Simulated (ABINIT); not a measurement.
# HgSe (F-43m) in ABINIT: notebook

The runs below take HgSe through band structure, equation of state, phonons, with BP86, BLYP, LDA-VWN, PBEsol, PBE.

Everything below comes from runs of ABINIT 10.8.3 (patched build). Logs are shortened: lines on timing, memory, paths and dates and some standing lists are left out, and cuts for length are marked. The log counts tension as positive stress, the text compression.

**What was measured.**

From “The pseudo-binary mercury chalcogenide alloy HgSe0.7S0.3 at high pressure: a mechanism of the zinc blende/cinnabar reconstructive phase transition”, 2002, arxiv:cond-mat/0209548, for a bulk crystal of HgSe: bulk modulus 51.6 ± 0.2 GPa.

The results are compared with them further down.

## Step 1: The crystal as given

The structure is cubic, space group F-43m (No. 216). Conventional cell: a = 6.078 Å, b = 6.078 Å, c = 6.078 Å, α = 90.00°, β = 90.00°, γ = 90.00°. Hg (site symmetry -43m) has 4 Se at 2.63 Å as nearest neighbours. Se (site symmetry -43m) has 4 Hg at 2.63 Å as nearest neighbours.

## Step 2: Band structure, BP86

Contents of run.abi:

```
# Datasets: ground state, then fixed potential
ndtset 2

# Pseudopotentials
pp_dirpath "./"
pseudos "Hg.GGA_PBE-JTH.xml, Se.GGA_PBE-JTH.xml"

# Structure
acell 8.1216555201 8.1216555201 8.1216555201
rprim
     0.0000000000     0.7071067812     0.7071067812
     0.7071067812     0.0000000000     0.7071067812
     0.7071067812     0.7071067812     0.0000000000
ntypat 2
znucl 80 34
natom 2
typat 1 2
xred
     0.0000000000     0.0000000000     0.0000000000
     0.7500000000     0.7500000000     0.7500000000

# Plane-wave basis
ecut 20.0
pawecutdg 40.0

# Exchange and correlation
ixc -106132

# Bands and occupations
occopt 3
tsmear 0.00183747

# SCF cycle
nstep 100

# Output
iomode 3
prtwf 0
prteig 0
prtebands 0
prtden1 1
prtvha1 1
prtvclmb1 1
prtpot1 1

# Dataset 1
kptopt1 1
ngkpt1 8 8 8
nshiftk1 1
shiftk1 0.0 0.0 0.0
nband1 13
tolvrs1 1.0e-9

# Dataset 2: bands along G-X-W-K-G-L-U-W-L-K
iscf2 -2
getden2 1
nband2 17
nbdbuf2 2
tolwfr2 1.0e-12
kptopt2 -9
ndivsm2 5
prteig2 1
kptbounds2
     0.0000000000     0.0000000000     0.0000000000
     0.5000000000     0.0000000000     0.5000000000
     0.5000000000     0.2500000000     0.7500000000
     0.3750000000     0.3750000000     0.7500000000
     0.0000000000     0.0000000000     0.0000000000
     0.5000000000     0.5000000000     0.5000000000
     0.6250000000     0.2500000000     0.6250000000
     0.5000000000     0.2500000000     0.7500000000
     0.5000000000     0.5000000000     0.5000000000
     0.3750000000     0.3750000000     0.7500000000
```

Potentials or basis: JTH PAW PBE v2.0.

Run with:

```console
$ abinit run.abi > log 2>&1
```

run.abo:

```text
.Version 10.8.3 of ABINIT
 DATASET    1 : space group F-4 3 m (#216); Bravais cF (face-center cubic)
================================================================================
 Values of the parameters that define the memory need for DATASET  1.
     intxc =       0    ionmov =       0      iscf =      17    lmnmax =      18
     lnmax =       6     mgfft =      36  mpssoang =       3    mqgrid =    3001
     natom =       2  nloc_mem =       2    nspden =       1   nspinor =       1
    nsppol =       1      nsym =      24    n1xccc =       1    ntypat =       2
    occopt =       3   xclevel =       2
       mpw =        1634          nfft =       46656          nkpt =          29
 PAW method is used; the additional fine FFT grid is defined by:
   mgfftf=        48    nfftf =    110592
================================================================================
================================================================================

 DATASET    2 : space group F-4 3 m (#216); Bravais cF (face-center cubic)
================================================================================
 Values of the parameters that define the memory need for DATASET  2.
     intxc =       0    ionmov =       0      iscf =      -2    lmnmax =      18
     lnmax =       6     mgfft =      36  mpssoang =       3    mqgrid =    3001
     natom =       2  nloc_mem =       2    nspden =       1   nspinor =       1
    nsppol =       1      nsym =      24    n1xccc =       1    ntypat =       2
    occopt =       3   xclevel =       2
       mpw =        1639          nfft =       46656          nkpt =          87
 PAW method is used; the additional fine FFT grid is defined by:
   mgfftf=        48    nfftf =    110592
================================================================================
================================================================================

--------------------------------------------------------------------------------
------------- Echo of variables that govern the present computation ------------
--------------------------------------------------------------------------------
 -outvars: echo values of preprocessed input variables --------
            acell      8.1216555201E+00  8.1216555201E+00  8.1216555201E+00 Bohr
              amu      2.00590000E+02  7.89600000E+01
             ecut      2.00000000E+01 Hartree
           getden1          0
           getden2          1
             iscf1         17
             iscf2         -2
                       outvar_i_n : Printing only first  50 k-points.
              ixc     -106132
           jdtset        1    2
                       outvar_i_n : Printing only first  50 k-points.
           kptopt1          1
           kptopt2         -9
         kptrlatt        8    0    0      0    8    0      0    0    8
          kptrlen1     6.49732442E+01
          kptrlen2     3.00000000E+01
            natom           2
            nband1         13
            nband2         17
           nbdbuf1          0
           nbdbuf2          2
           ndtset           2
           ndivsm1          0
           ndivsm2          5
            ngfft          36      36      36
          ngfftdg          48      48      48
             nkpt1         29
             nkpt2         87
            nstep         100
             nsym          24
           ntypat           2
           occopt           3
        pawecutdg      4.00000000E+01 Hartree
         pawxcdev           0
        prtebands           0
           prteig1          0
           prteig2          1
           prtpot1          1
           prtpot2          0
         prtvclmb1          1
         prtvclmb2          0
           prtvha1          1
           prtvha2          0
            prtwf           0
            rprim      0.0000000000E+00  7.0710678120E-01  7.0710678120E-01
                       7.0710678120E-01  0.0000000000E+00  7.0710678120E-01
                       7.0710678120E-01  7.0710678120E-01  0.0000000000E+00
           shiftk1     0.00000000E+00  0.00000000E+00  0.00000000E+00
           shiftk2     5.00000000E-01  5.00000000E-01  5.00000000E-01
          spgroup         216
           tolvrs1     1.00000000E-09
           tolvrs2     0.00000000E+00
           tolwfr1     0.00000000E+00
           tolwfr2     1.00000000E-12
           tsmear      1.83747000E-03 Hartree
            typat      1  2
           useylm           1
                       outvars : Printing only first  50 k-points.
           xangst      0.0000000000E+00  0.0000000000E+00  0.0000000000E+00
[... 235 lines left out ...]
dimensions: {natom: 2, nkpt: 87, mband: 17, nsppol: 1, nspinor: 1, nspden: 1, mpw: 1639, }
cutoff_energies: {ecut:  20.0, pawecutdg:  40.0, }
electrons: {nelect:   1.80000000E+01, charge:   0.00000000E+00, occopt:   3.00000000E+00, tsmear:   1.83747000E-03, }
meta: {optdriver: 0, ionmov: 0, optcell: 0, iscf: -2, paral_kgb: 0, }
...

 mkfilename : getden/=0, take file _DEN from output of DATASET   1.

 Real(R)+Recip(G) space primitive vectors, cartesian coordinates (Bohr,Bohr^-1):
 R(1)=  0.0000000  5.7428777  5.7428777  G(1)= -0.0870644  0.0870644  0.0870644
 R(2)=  5.7428777  0.0000000  5.7428777  G(2)=  0.0870644 -0.0870644  0.0870644
 R(3)=  5.7428777  5.7428777  0.0000000  G(3)=  0.0870644  0.0870644 -0.0870644
 Unit cell volume ucvol=  3.7880761E+02 bohr^3
 Angles (23,13,12)=  6.00000000E+01  6.00000000E+01  6.00000000E+01 degrees

 Coarse grid specifications (used for wave-functions):

 getcut: wavevector=  0.0000  0.0000  0.0000  ngfft=  36  36  36
         ecut(hartree)=     20.000   => boxcut(ratio)=   2.20180

 getcut : COMMENT -
  Note that boxcut > 2.2 ; recall that boxcut=Gcut(box)/Gcut(sphere) = 2
  is sufficient for exact treatment of convolution.
  Such a large boxcut is a waste : you could raise ecut
  e.g. ecut=   24.239610 Hartrees makes boxcut=2

 Fine grid specifications (used for densities):

 getcut: wavevector=  0.0000  0.0000  0.0000  ngfft=  48  48  48
         ecut(hartree)=     40.000   => boxcut(ratio)=   2.07588
--------------------------------------------------------------------------------

================================================================================
 Non-SCF case, kpt    1 (  0.00000  0.00000  0.00000), residuals and eigenvalues=
  7.90E-13  9.38E-13  3.60E-13  6.08E-13  3.80E-13  9.51E-13  5.07E-13  3.62E-13
  6.66E-13  3.47E-13  8.93E-13  8.22E-13  5.82E-13  5.42E-13  7.67E-13  5.34E-12
  5.04E-13
 -4.5103E-01 -2.1899E-01 -2.1899E-01 -2.1899E-01 -1.9179E-01 -1.9179E-01
  8.5273E-03  4.5210E-02  4.5210E-02  4.5210E-02  2.4695E-01  2.4695E-01
  2.4695E-01  3.5966E-01  4.6604E-01  4.6604E-01  4.8526E-01
 Non-SCF case, kpt    2 (  0.03571  0.00000  0.03571), residuals and eigenvalues=
  8.84E-13  6.94E-13  8.04E-13  5.17E-13  5.97E-13  6.98E-13  7.84E-13  4.83E-13
  8.09E-13  6.51E-13  9.84E-13  8.07E-13  7.26E-13  6.38E-13  9.71E-13  7.66E-10
  4.90E-09
[... 584 lines left out ...]
 Non-SCF case, kpt   86 (  0.38889  0.38889  0.72222), residuals and eigenvalues=
  6.87E-13  6.00E-13  6.92E-13  5.35E-13  9.75E-13  5.48E-13  9.16E-13  9.98E-13
  8.31E-13  4.38E-13  8.84E-13  6.25E-13  7.06E-13  7.49E-13  7.69E-13  7.42E-10
  9.37E-07
 -4.2854E-01 -2.1052E-01 -2.0456E-01 -1.9665E-01 -1.9004E-01 -1.7347E-01
 -1.4808E-01 -6.1283E-02 -2.0411E-02  1.5160E-01  2.1731E-01  3.2776E-01
  3.3978E-01  3.5993E-01  4.6403E-01  5.4380E-01  5.8701E-01
 Non-SCF case, kpt   87 (  0.37500  0.37500  0.75000), residuals and eigenvalues=
  8.72E-13  6.46E-13  9.55E-13  3.57E-13  8.00E-13  8.52E-13  8.07E-13  7.92E-13
  7.66E-13  4.90E-13  7.93E-13  9.76E-13  6.76E-13  5.78E-13  6.07E-13  3.62E-11
  2.84E-06
 -4.2817E-01 -2.1054E-01 -2.0369E-01 -1.9757E-01 -1.8971E-01 -1.7241E-01
 -1.4871E-01 -6.1248E-02 -2.4038E-02  1.5203E-01  2.0990E-01  3.3855E-01
  3.4844E-01  3.5410E-01  4.6990E-01  5.4657E-01  5.7692E-01

--- !ResultsGS
iteration_state: {dtset: 2, }
comment   : Summary of ground state results
lattice_vectors:
- [  0.0000000,   5.7428777,   5.7428777, ]
- [  5.7428777,   0.0000000,   5.7428777, ]
- [  5.7428777,   5.7428777,   0.0000000, ]
lattice_lengths: [   8.12166,    8.12166,    8.12166, ]
lattice_angles: [ 60.000,  60.000,  60.000, ] # degrees, (23, 13, 12)
lattice_volume:   3.7880761E+02
convergence: {deltae:  0.000E+00, res2:  0.000E+00, residm:  9.997E-13, diffor:  0.000E+00, }
etotal    :  -5.18870040E+01
entropy   :   0.00000000E+00
fermie    :   4.72348338E-02
cartesian_stress_tensor: null
pressure_GPa: null
xred      :
- [  0.0000E+00,   0.0000E+00,   0.0000E+00, Hg]
- [  7.5000E-01,   7.5000E-01,   7.5000E-01, Se]
cartesian_forces: null
force_length_stats: {min: null, max: null, mean: null, }
...

 Integrated electronic density in atomic spheres:
 ------------------------------------------------
 Atom  Sphere_radius  Integrated_density
    1        2.40020          9.98494920
    2        2.21132          3.91809227

================================================================================

 ----iterations are completed or convergence reached----

 Mean square residual over all n,k,spin=   69.109E-14; max=  99.966E-14
 reduced coordinates (array xred) for    2 atoms
       0.000000000000      0.000000000000      0.000000000000
       0.750000000000      0.750000000000      0.750000000000

 cartesian coordinates (angstrom) at end:
    1      0.00000000000000     0.00000000000000     0.00000000000000
    2      4.55849999698319     4.55849999698319     4.55849999698319
 length scales=  8.121655520100  8.121655520100  8.121655520100 bohr
              =  4.297795013126  4.297795013126  4.297795013126 angstroms
 Eigenvalues (hartree) for nkpt=  87  k points:
 kpt#   1, nband= 17, wtk=  1.00000, kpt=  0.0000  0.0000  0.0000 (reduced coord)
  -0.45103   -0.21899   -0.21899   -0.21899   -0.19179   -0.19179    0.00853    0.04521
   0.04521    0.04521    0.24695    0.24695    0.24695    0.35966    0.46604    0.46604
   0.48526
 kpt#   2, nband= 17, wtk=  1.00000, kpt=  0.0357  0.0000  0.0357 (reduced coord)
  -0.45076   -0.21900   -0.21881   -0.21881   -0.19187   -0.19173    0.00335    0.04383
   0.04383    0.05066    0.24320    0.24864    0.24864    0.36510    0.44899    0.46617
   0.48690
 kpt#   3, nband= 17, wtk=  1.00000, kpt=  0.0714  0.0000  0.0714 (reduced coord)
  -0.44994   -0.21902   -0.21826   -0.21826   -0.19210   -0.19158   -0.00763    0.03985
   0.03985    0.06239    0.23373    0.25356    0.25356    0.37946    0.42482    0.46658
   0.49183
 kpt#   4, nband= 17, wtk=  1.00000, kpt=  0.1071  0.0000  0.1071 (reduced coord)
  -0.44862   -0.21902   -0.21736   -0.21736   -0.19246   -0.19132   -0.02029    0.03371
   0.03371    0.07609    0.22164    0.26133    0.26133    0.39444    0.40698    0.46725
   0.49996
 kpt#   5, nband= 17, wtk=  1.00000, kpt=  0.1429  0.0000  0.1429 (reduced coord)
[... 317 lines left out ...]
  -0.01111    0.14449    0.23024    0.30743    0.31800    0.38609    0.46171    0.50694
   0.55264
 kpt#  85, nband= 17, wtk=  1.00000, kpt=  0.4028  0.4028  0.6944 (reduced coord)
  -0.42916   -0.21068   -0.20573   -0.19581   -0.19024   -0.17513   -0.14746   -0.05787
  -0.01600    0.14942    0.22400    0.31559    0.32932    0.37214    0.46144    0.52918
   0.56829
 kpt#  86, nband= 17, wtk=  1.00000, kpt=  0.3889  0.3889  0.7222 (reduced coord)
  -0.42854   -0.21052   -0.20456   -0.19665   -0.19004   -0.17347   -0.14808   -0.06128
  -0.02041    0.15160    0.21731    0.32776    0.33978    0.35993    0.46403    0.54380
   0.58701
 kpt#  87, nband= 17, wtk=  1.00000, kpt=  0.3750  0.3750  0.7500 (reduced coord)
  -0.42817   -0.21054   -0.20369   -0.19757   -0.18971   -0.17241   -0.14871   -0.06125
  -0.02404    0.15203    0.20990    0.33855    0.34844    0.35410    0.46990    0.54657
   0.57692

== END DATASET(S) ==============================================================
================================================================================

 -outvars: echo values of variables after computation  --------
            acell      8.1216555201E+00  8.1216555201E+00  8.1216555201E+00 Bohr
           etotal1    -5.1887003980E+01
            fcart1     2.9304180839E-30 -2.9304180839E-30  2.9304180839E-30
                      -2.9304180839E-30  2.9304180839E-30 -2.9304180839E-30
            rprim      0.0000000000E+00  7.0710678120E-01  7.0710678120E-01
                       7.0710678120E-01  0.0000000000E+00  7.0710678120E-01
                       7.0710678120E-01  7.0710678120E-01  0.0000000000E+00
           strten1    -1.7315152697E-04 -1.7315152697E-04 -1.7315152697E-04
                       0.0000000000E+00  0.0000000000E+00  0.0000000000E+00
           xangst      0.0000000000E+00  0.0000000000E+00  0.0000000000E+00
                       4.5584999970E+00  4.5584999970E+00  4.5584999970E+00
             xred      0.0000000000E+00  0.0000000000E+00  0.0000000000E+00
                       7.5000000000E-01  7.5000000000E-01  7.5000000000E-01
 Calculation completed.
```

It took 2 min on 1 thread of Arm Neoverse V2, shared host; peak memory 0.14 GiB.

Results:

* Free energy: -1411.9173 eV
* Pressure: 5.1 GPa
* Band gap on the k mesh: none (metal or under the smearing width)
* Valence electrons inside the program's atomic spheres: Hg 9.98; Se 3.92

Levels at the corners of the path, in eV from the Fermi level:
```csv
point,band 7,band 8,band 9,band 10,band 11,band 12
Γ,-1.05,-0.06,-0.06,-0.06,5.43,5.43
X,-5.17,-2.36,-2.36,2.70,2.93,8.42
W,-5.38,-2.80,-2.48,3.54,5.09,6.03
K,-5.33,-2.95,-1.94,2.85,4.43,7.93
Γ,-1.05,-0.06,-0.06,-0.06,5.43,5.43
L,-5.59,-1.03,-1.03,1.02,6.21,6.21
U,-5.33,-2.95,-1.94,2.85,4.43,7.93
W,-5.38,-2.80,-2.48,3.54,5.09,6.03
L,-5.59,-1.03,-1.03,1.02,6.21,6.21
K,-5.33,-2.95,-1.94,2.85,4.43,7.93
```

Caveat: the PAW data sets were made with another functional, which shifts forces and pressure a little; spin-orbit coupling is left out, which moves the levels of the heavy elements.

(Continued in part 2 of 2.)
